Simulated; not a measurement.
Runs of the program on ZrTiN2. The structure is tetragonal, space group P4/mmm (No. 123). Conventional cell: a = 3.159 Å, b = 3.159 Å, c = 4.460 Å, α = 90.00°, β = 90.00°, γ = 90.00°. Zr (site symmetry 4/mmm) has 6 N at 2.23 Å as nearest neighbours. Ti (site symmetry 4/mmm) is surrounded by 6 N at 2.23 Å. N (site symmetry 4/mmm) is surrounded by 2 Ti at 2.23 Å and 4 Zr at 2.23 Å. N (site symmetry 4/mmm) has 2 Zr at 2.23 Å and 4 Ti at 2.23 Å as nearest neighbours. The cell comes from a database or a generator and needn't be the stable form of this composition.

```csv
screening (1/Å),gap on the mesh (eV),pressure (GPa)
0.4,none,-7.4
0.1,none,-8.8
0.3,none,(b)
0.15,none,(a)
0.6,none,-6.2
```

Alike in all rows: task single point; level HSE06 form with a typed share of exact exchange; potentials or basis built-in PAW; no spin polarisation; cell as given; k mesh 4 × 4 × 3; cutoff (eV) 420; smearing fermi-dirac 0.05 eV; the mesh is coarse, so values aren't converged.

Task: Fill in the values left out.

Result: (a) -8.7; (b) -7.9.

Caveats: all runs use coarse meshes; the PAW data sets come from PBE, with cores solved anew for the run's functional, which leaves a small shift of forces and pressure; the thresholds are loose for stress.

A k mesh can miss the band edges, and the runs leave out spin-orbit coupling on Zr.

A gap of «none» marks a metal or a gap under the smearing width.

Time and hardware: 5 timed runs behind this (inputs of 4 atoms) took 16 to 20 s of wall time each (median 16 s), on 2 threads of Intel Xeon Platinum 8259CL (Skylake/Cascade Lake). Launch command: `dft run input.yaml --threads 2 --pin off --max-ram 5632MiB --backend cpu --events-out ev --progress --plain --runs-dir out`. The hosts were shared, and the program was a development build.
